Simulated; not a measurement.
Crystal: In2Pt (Damiaoite).

```
Pt In
1.0
     0.00000    3.18200    3.18200
     3.18200    0.00000    3.18200
     3.18200    3.18200    0.00000
Pt In
1 2
Direct
  0.00000 0.00000 0.00000
  0.75000 0.75000 0.75000
  0.25000 0.25000 0.25000
```

* Program: an electronic-structure code
* Task: relaxation of cell and atoms
* Functional: revPBE
* Potentials or basis: built-in PAW
* Cutoff: 420 eV (not typed: the program's choice for these potentials)
* k mesh: 7 × 7 × 7
* Occupations: fermi-dirac, width 0.05 eV
* Spin: no spin polarisation

At the start: volume 21.48 Å³/atom.

Problem. Where does the relaxation end?

Solution. It ends after 5 steps and the volume is 23.10 Å³/atom (+7.5 %); space group Fm-3m (No. 225, to 0.05 Å).

Step by step:
| step | energy change (eV) | largest force (eV/Å) | volume (Å³) |
| --- | --- | --- | --- |
| 1 | 0.0000 | 0.0000 | 64.44 |
| 2 | -0.0185 | 0.0000 | 74.33 |
| 3 | -0.0988 | 0.0000 | 70.18 |
| 4 | -0.1022 | 0.0000 | 69.29 |
| 5 | -0.1043 | 0.0000 | 69.29 |

Final structure:
```
Pt In
1.0
     0.00000    3.25997    3.25997
     3.25997    0.00000    3.25997
     3.25997    3.25997    0.00000
Pt In
1 2
Direct
  0.00000 0.00000 0.00000
  0.75000 0.75000 0.75000
  0.25000 0.25000 0.25000
```

Caveat: the plane-wave basis is chosen anew once the cell has moved, so the energies of steps on either side of that aren't comparable; the PAW data sets come from PBE, with cores solved anew for the run's functional, which leaves a small shift of forces and pressure.

A run of the revPBE cell relaxation behind this (3 atoms in its input) needed 7.8 s (wall time) on one thread of Intel Xeon at 2.3 GHz, with a peak memory of 0.4 GiB. The command was `dft run input.yaml --threads 1 --pin off --max-ram 3584MiB --backend cpu --events-out ev --progress --plain --runs-dir out`. The host was shared with other jobs. The program was a development build.
